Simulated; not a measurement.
## TiAl3: the effect of functional

The system is TiAl3.

```
Ti Al
1.0
     3.95567    0.00000    0.00000
     0.00000    3.95567    0.00000
     0.00000    0.00000    3.95567
Ti Al
1 3
Direct
  0.00000 0.00000 0.00000
  0.00000 0.50000 0.50000
  0.50000 0.00000 0.50000
  0.50000 0.50000 0.00000
```

The cell comes from a database or a generator and needn't be the stable form of this composition.

Alike in all runs:

| Quantity | Value |
| --- | --- |
| Program | unnamed code |
| Task | band structure |
| Potentials or basis | all-electron LAPW, scalar-relativistic |
| Cutoff | 182 eV (chosen from the basis error) |
| Basis error allowed | 0.002 eV/atom |
| k mesh | 7 × 7 × 7 |
| Occupations | fermi-dirac, width 0.05 eV |
| Spin | no spin polarisation |

| functional | pressure (GPa) |
| --- | --- |
| PBEsol | -0.6 |
| LDA | ? |
| r2SCAN | 0.1 |

Problem. What does the run with functional LDA give?

Solution. Pressure -3.8 GPa.

Timing: 3 timed runs behind this (inputs of 4 atoms) took 5.5 to 7.9 s of wall time each, on 2 threads of Arm Neoverse V2. The hosts were shared, and the program was a development build.
